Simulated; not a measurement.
Nb$_{2}$O$_{5}$: moving O off its site

Nb$_{2}$O$_{5}$, C2, a = 5.962 Å, b = 5.090 Å, c = 5.742 Å, β = 117.7°. The structure is a Materials Project entry; whether it is the stable form wasn't checked. The program: PBEsol, PAW, 420 eV, Γ-centred 8×8×6 mesh on 7 atoms, Gaussian smearing 0.05 eV; no spin polarisation.

```
Nb O
1.0
     2.98075   -2.54495    0.00800
     2.98075    2.54495    0.00800
    -2.68696    0.00000    5.07490
Nb O
2 5
Direct
  0.76627 0.85137 0.70738
  0.14863 0.23373 0.29262
  0.72293 0.27707 0.50000
  0.21809 0.63755 0.65087
  0.11214 0.24251 0.95965
  0.75749 0.88786 0.04035
  0.36245 0.78191 0.34913
```

Atom 4 (O) moves by x along the unit vector (0.577, 0.577, 0.577), with its periodic images; all else is held. y is the free energy of the cell over the start, F the force along the path summed over the moved atoms.

| x (Å) | y (meV) | F (eV/Å) |
| --- | --- | --- |
| -0.450 | 2079.4 | 10.81 |
| -0.300 | ? | ? |
| -0.150 | 186.9 | 2.62 |
| 0.000 | 0.0 | 0.00 |
| 0.075 | 40.6 | -1.06 |
| 0.150 | 155.7 | -1.99 |
| 0.225 | 336.3 | -2.81 |
| 0.300 | 575.6 | -3.56 |
| 0.375 | 868.1 | -4.24 |
| 0.450 | 1209.8 | -4.87 |

Problem. Fit y = c2 x² + c3 x³ + c4 x⁴ to the energies of the other rows, give the force constant, and predict energy and force of the missing row.

Solution. Least squares on the rows shown. y = 7584.8 x² − 4769.3 x³ + 2653.7 x⁴. The force constant is 2 c2 = 15.2 eV/Å² (for all images moving together, not for a lone atom). The force −dy/dx at the missing row is 6.13 eV/Å (computed 6.11). At x = -0.300 the fit asked for gives 832.9 meV. The run gave 828.2 meV, so the fit is 4.7 meV too high, a small miss on the scale of the series.

Cost: 10 runs of about 10 core-minutes in all, on Intel Xeon Platinum 8259CL (Skylake/Cascade Lake) (shared hosts).